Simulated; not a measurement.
# NaCuO2: the cell at several levels of theory

An exercise on one series of results from a longer session: the logs are not shown, and one member is left open.

Code: an electronic-structure code. PAW datasets, plane waves, zero pressure. Calculated at 0 K for a non-magnetic cell.

## The cell

The symmetry is C2/m (No. 12, monoclinic); conventional cell a = 6.348 Å, b = 2.736 Å, c = 6.051 Å, β = 120.4°, 11.33 Å³ an atom. Near Na stand 6 O at 2.35–2.37 Å; near Cu stand 4 O at 1.83 Å; near O stand 2 Cu at 1.83 Å and 3 Na at 2.35–2.37 Å.

Structure file:

```cif
data_structure
_symmetry_space_group_name_H-M 'C2/m'
_symmetry_Int_Tables_number 12
_cell_length_a 6.3480
_cell_length_b 2.7363
_cell_length_c 6.0512
_cell_angle_alpha 90.000
_cell_angle_beta 120.449
_cell_angle_gamma 90.000
_cell_volume 90.61
loop_
_atom_site_label
_atom_site_type_symbol
_atom_site_symmetry_multiplicity
_atom_site_Wyckoff_symbol
_atom_site_fract_x
_atom_site_fract_y
_atom_site_fract_z
_atom_site_occupancy
Na1 Na 2 c 0.00000 0.00000 0.50000 1
Cu1 Cu 2 a 0.00000 0.00000 0.00000 1
O1 O 4 i 0.06904 0.50000 0.22804 1
```

The first run:

Contents of input.yaml:

```yaml
crystal:
  lattice:
    - [3.1739775995, -1.36816583, 0.0]
    - [3.1739775995, 1.36816583, 0.0]
    - [-3.0666201464, 0.0, 5.2166264412]
  atoms:
    - { symbol: Na, position: [0.0, 0.0, 0.5] }
    - { symbol: Cu, position: [0.0, 0.0, 0.0] }
    - { symbol: O, position: [0.5690369, 0.5690369, 0.22804405] }
    - { symbol: O, position: [0.4309631, 0.4309631, 0.77195595] }
kpoints:
  mp_grid: { grid: [10, 10, 4] }
hamiltonian:
  xc: pbe
scf:
  occupations: { method: fermi_dirac, width: 0.02 }
relax:
  f_tol: 0.005
  cell: {}
```

Run with:

```bash
> dft run input.yaml --threads 2 --pin off --max-ram 2211MiB --backend cpu --events-out ev --progress --plain --runs-dir out
```

Steps of the session up to this table: Relaxing with PBE; Relaxation with r2SCAN; PBEsol: cell and atoms; LDA: cell and atoms; Relaxation with HSE06.

One of the session's tables, all rows but one given; the rest of the session is left out.

```
 level  a (Å)  b (Å)  c (Å)    β (°)  volume (Å³/atom)
   PBE  6.662  2.771  6.123  120.302            12.199
r2SCAN  6.390  2.729  6.076  120.774            11.381
PBEsol  6.490  2.736  6.057  120.686            11.561
   LDA  6.271  2.707  5.965  121.254            10.822
 HSE06      ?      ?      ?        ?                 ?
```

Estimate the missing values for HSE06.

The run gave: a (Å): 6.469; b (Å): 2.717; c (Å): 6.110; β (°): 120.496; volume (Å³/atom): 11.570. In the column «a (Å)» it lies between r2SCAN (6.390) and PBEsol (6.490).

What this shows: From the start to the first minimum the volume moved by +7.7 %. The volume runs from LDA (least) to PBE (most), a spread of 12.7 %, or 4.1 % in length if all axes shared it alike. The meshes differ: PBE 10×10×4, r2SCAN 10×10×4, PBEsol 10×10×4, LDA 10×10×4, HSE06 6×6×4.

Wall time of the runs with 4 atoms in the input: PBEsol relaxation, 50 s; LDA relaxation, 64 s; PBE relaxation, 77 s; r2SCAN relaxation, 1.8 min; HSE06 relaxation, 7.1 min. They ran on 2 threads of Arm Neoverse N1. The times give a sense of scale, and aren't a controlled comparison. The hosts were shared, and the program was a development build.
